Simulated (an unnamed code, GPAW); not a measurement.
SiO2: GLLB-SC, run from Python

These are simulated results from GPAW 26.7.0, not measurements. The cell began as a measured structure and was relaxed with r2SCAN in plane waves (unnamed code). All runs are without spin polarisation.

It is trigonal, P3_121 (No. 152); conventional cell a = 4.920 Å, c = 5.415 Å, 12.61 Å³ an atom. Si has 4 O at 1.61–1.62 Å; O has 2 Si at 1.61–1.62 Å.

GLLB-SC is a model potential. Its fundamental gap is the Kohn-Sham gap plus a derivative discontinuity, which the script evaluates at the band edges among the listed k points. Its total energy isn't variational and serves nothing here.

run.py reads:

```python
import json
from ase import Atoms
from gpaw import GPAW, PW, FermiDirac

atoms = Atoms(['Si', 'Si', 'Si', 'O', 'O', 'O', 'O', 'O', 'O'],
              cell=[[4.91970149, 0.0, 0.0], [-2.45985075, 4.26058647, 0.0], [0.0, 0.0, 5.41537914]],
              scaled_positions=[[0.531096321, 0.0, 0.333333333], [0.0, 0.531096321, 0.666666667], [0.468903679, 0.468903679, 0.0], [0.143978489, 0.413130113, 0.88221403], [0.586869887, 0.730848376, 0.215547363], [0.269151624, 0.856021511, 0.548880696], [0.413130113, 0.143978489, 0.11778597], [0.730848376, 0.586869887, 0.784452637], [0.856021511, 0.269151624, 0.451119304]],
              pbc=True)
calc = GPAW(mode=PW(400), xc='GLLBSC', kpts={'size': (6, 6, 4), 'gamma': True},
            occupations=FermiDirac(0.02), maxiter=100, legacy_gpaw=True, txt='gpaw.txt')
atoms.calc = calc
res = {'energy': atoms.get_potential_energy(force_consistent=True)}
res['electrons'] = calc.get_number_of_electrons()
res['k'] = calc.get_ibz_k_points().tolist()
res['levels'] = [calc.get_eigenvalues(kpt=i).tolist() for i in range(len(res['k']))]
points = [[0.0, 0.0, 0.0], [0.5, 0.0, 0.0], [0.333333, 0.333333, 0.0], [0.0, 0.0, 0.5], [0.5, 0.0, 0.5], [0.333333, 0.333333, 0.5], [0.0, 0.0, 0.05]]
bands = calc.fixed_density(kpts=points, symmetry='off', nbands=round(res['electrons']) // 2 + 6, convergence={'bands': -2}, txt='bands.txt')
res['points'] = [bands.get_eigenvalues(kpt=i).tolist() for i in range(len(points))]
homo, lumo = bands.get_homo_lumo()
potential = calc.hamiltonian.xc.response.calculate_discontinuity_potential(homo, lumo)
res['discontinuity'] = bands.hamiltonian.xc.response.calculate_discontinuity(potential)
json.dump(res, open('results.json', 'w'))
print('free energy (eV):', round(res['energy'], 5))
```

Command: `python run.py`.

The log gpaw.txt, trimmed of paths, versions and times, then the last line on the terminal. An iter line gives the energy in eV and the logarithms of the changes of orbitals (plane waves alone) and density (c: converged):

```
___ ___ ___ _ _ _
 |   |   |_  | | | |

 | | | | | . | | | |

 |__ |  _|___|_____|  26.7.0
 |___|_|

Input parameters:
  kpts: {gamma: True,
         size: (6, 6, 4)}
  maxiter: 100
  mode: {ecut: 400.0,
         name: pw}
  occupations: {fixmagmom: False,
                name: fermi-dirac,
                width: 0.02}
  xc: GLLBSC

System changes: positions, numbers, cell, pbc, initial_charges, initial_magmoms

Initialize ...

species:
  Si:
    name:    Silicon
    Z:       14.0
    valence: 4
    core:    10
    charge:  0.0  # [|e|]
    compensation charges:
      type: gauss
      rc: 0.33  # [Å]
      lmax: 2
    cutoffs:
      filter: 1.86  # [Å]
      core: 2.06  # [Å]
    projectors
    | kind |    occ | energy [eV] | rcut [Å] |

    |------|--------|-------------|----------|

    |   3s |  2.000 |     -12.033 |    1.058 |

    |   3p |  2.000 |      -5.571 |    1.058 |

    |    s |        |      15.179 |    1.058 |

    |    p |        |      21.640 |    1.058 |

    |    d |        |       0.000 |    1.058 |

    Using partial waves for Si as LCAO basis

  O:
    name:    Oxygen
    Z:       8.0
    valence: 6
    core:    2
    charge:  0.0  # [|e|]
    compensation charges:
      type: gauss
      rc: 0.21  # [Å]
      lmax: 2
    cutoffs:
      filter: 1.17  # [Å]
      core: 0.83  # [Å]
    projectors
    | kind |    occ | energy [eV] | rcut [Å] |

    |------|--------|-------------|----------|

    |   2s |  2.000 |     -28.986 |    0.688 |

    |   2p |  4.000 |     -13.358 |    0.598 |

    |    s |        |      -1.774 |    0.688 |

    |    p |        |      13.853 |    0.598 |

    |    d |        |       0.000 |    0.619 |

    Using partial waves for O as LCAO basis

Reference energy: -35815.560225  # eV

Spin-paired calculation

Convergence criteria:
 Maximum [total energy] change in last 3 cyles: 0.0005 eV / valence electron
 Maximum integral of absolute [dens]ity change: 0.0001 electrons / valence electron
 Maximum integral of absolute [eigenst]ate change: 4e-08 eV^2 / valence electron
 Maximum number of scf [iter]ations: 100
 (Square brackets indicate name in SCF output, whereas a 'c' in
 the SCF output indicates the quantity has converged.)

Symmetries present (total): 1

  ( 1  0  0)
  ( 0  1  0)
  ( 0  0  1)

144 k-points: 6 x 6 x 4 Monkhorst-Pack grid + [1/12,1/12,1/8]
76 k-points in the irreducible part of the Brillouin zone
       k-points in crystal coordinates                weights
   0:     0.00000000    0.00000000    0.00000000          1/144
   1:     0.00000000    0.00000000    0.25000000          2/144
   2:     0.00000000    0.00000000    0.50000000          1/144
   3:     0.00000000    0.16666667   -0.25000000          2/144
   4:     0.00000000    0.16666667    0.00000000          2/144
   5:     0.00000000    0.16666667    0.25000000          2/144
   6:     0.00000000    0.16666667    0.50000000          2/144
   7:     0.00000000    0.33333333   -0.25000000          2/144
   8:     0.00000000    0.33333333    0.00000000          2/144
   9:     0.00000000    0.33333333    0.25000000          2/144
          ...
  75:     0.50000000    0.50000000    0.50000000          1/144

Wave functions: Plane wave expansion
  Cutoff energy: 400.000 eV
  Number of coefficients (min, max): 2009, 2082
  Pulay-stress correction: 0.000000 eV/Ang^3 (de/decut=0.000000)
  Using FFTW library
  ScaLapack parameters: grid=1x1, blocksize=None
  Wavefunction extrapolation:
    Improved wavefunction reuse through dual PAW basis

Occupation numbers: Fermi-Dirac:
  width: 0.0200  # eV

Eigensolver
   Davidson(niter=2)

Densities:
  Coarse grid: 24*24*25 grid
  Fine grid: 48*48*50 grid
  Total Charge: 0.000000

Density mixing:
  Method: separate
  Backend: msr1
  Linear mixing parameter: 0.05
  old densities: 10
  Width of damping distribution: 1.1
  Damping of long wavelength oscillations: 20

Hamiltonian:
  XC and Coulomb potentials evaluated on a 48*48*50 grid
  Using the GLLBSC Exchange-Correlation functional
  External potential:
    NoExternalPotential

XC parameters: GLLBSC functional being used consists of
  -----------------------------------------------------------------------
  | Weight | Module     | Description                                   |

  -----------------------------------------------------------------------
  |  1.000 | SCREENING  | GGA_X_PBE_SOL with 2 nearest neighbor stencil |

  |  1.000 | RESPONSE   | eps=0.0500 eV                                 |

  |  1.000 | XC         | GGA_C_PBE_SOL with 2 nearest neighbor stencil |

  -----------------------------------------------------------------------

Total number of cores used: 1

Number of atoms: 9
Number of atomic orbitals: 36
Number of bands in calculation: 33
Number of valence electrons: 48
Bands to converge: occupied

... initialized

Initializing position-dependent things.

Density initialized from atomic densities
Creating initial wave functions:
  33 bands from LCAO basis set
Positions:
   0 Si     2.612835    0.000000    1.805126    ( 0.0000,  0.0000,  0.0000)
   1 Si    -1.306418    2.262782    3.610253    ( 0.0000,  0.0000,  0.0000)
   2 Si     1.153433    1.997805    0.000000    ( 0.0000,  0.0000,  0.0000)
   3 O     -0.307907    1.760177    4.777523    ( 0.0000,  0.0000,  0.0000)
   4 O      1.089447    3.113843    1.167271    ( 0.0000,  0.0000,  0.0000)
   5 O     -0.781540    3.647154    2.972397    ( 0.0000,  0.0000,  0.0000)
   6 O      1.678311    0.613433    0.637856    ( 0.0000,  0.0000,  0.0000)
   7 O      2.151944    2.500410    4.248108    ( 0.0000,  0.0000,  0.0000)
   8 O      3.549297    1.146744    2.442982    ( 0.0000,  0.0000,  0.0000)

Unit cell:
           periodic     x           y           z      points  spacing
  1. axis:    yes    4.919701    0.000000    0.000000    24     0.1775
  2. axis:    yes   -2.459851    4.260586    0.000000    24     0.1775
  3. axis:    yes    0.000000    0.000000    5.415379    25     0.2166

  Lengths:   4.919701   4.919701   5.415379
  Angles:   90.000000  90.000000 120.000000

Effective grid spacing dv^(1/3) = 0.1990

iter:   1   -78.920125
iter:   2   -78.815803   -1.88  -0.69
iter:   3   -61.837691   -0.20  -0.72
iter:   4   -62.445153   -1.10  -0.94
iter:   5   -63.739788   -1.16  -1.34
iter:   6   -61.678161   -2.10  -1.38
iter:   7   -61.403159   -2.84  -2.03
iter:   8   -61.327274   -3.48  -2.57
iter:   9   -61.346094   -5.18  -2.87
iter:  10   -61.396070   -4.97  -2.95
iter:  11   -61.392194   -6.44  -4.11c
iter:  12   -61.389806c  -7.39  -4.62c
iter:  13   -61.390854c  -7.88c -4.54c

Converged after 13 iterations.

Energy contributions relative to reference atoms: (reference = -35815.560225)

Kinetic:        +55.041191
Potential:      -32.617878
External:        +0.000000
XC:             -82.973107
Entropy (-ST):   -0.000000
Local:           -0.841060
SIC:             +0.000000
--------------------------
Free energy:    -61.390854
Extrapolated:   -61.390854

GLLBSC response reference energy: -1.64481 eV (from HOMO)

Showing only first 2 kpts
 Kpt  Band  Eigenvalues  Occupancy
  0    22     -1.85473    2.00000
  0    23     -1.85315    2.00000
  0    24      5.34369    0.00000
  0    25      9.09706    0.00000

  1    22     -1.80550    2.00000
  1    23     -1.69205    2.00000
  1    24      5.92683    0.00000
  1    25      8.66264    0.00000

Fermi level: 3.31444

Gap: 6.989 eV
Transition (v -> c):
  (s=0, k=55, n=23, [0.33, 0.33, 0.00]) -> (s=0, k=0, n=24, [0.00, 0.00, 0.00])
Direct/indirect transitions are different
Direct gap: 7.197 eV
Transition at: (s=0, k=0, n=23, [0.00, 0.00, 0.00])

free energy (eV): -61.39085
```

The gap in the log is over the mesh alone; results.json adds the listed points. GLLB-SC gives a gap of 9.73 eV (6.989 eV Kohn-Sham over the listed points plus 2.738 eV discontinuity). On the same cell, plane-wave PBE (unnamed code, 6×6×6 k points and the special points) gives a gap of 5.95 eV and r2SCAN a gap of 6.60 eV; on shared hosts these took about 17 and 37 core-seconds on the 9-atom cell. Semilocal gaps usually lie below measured ones.
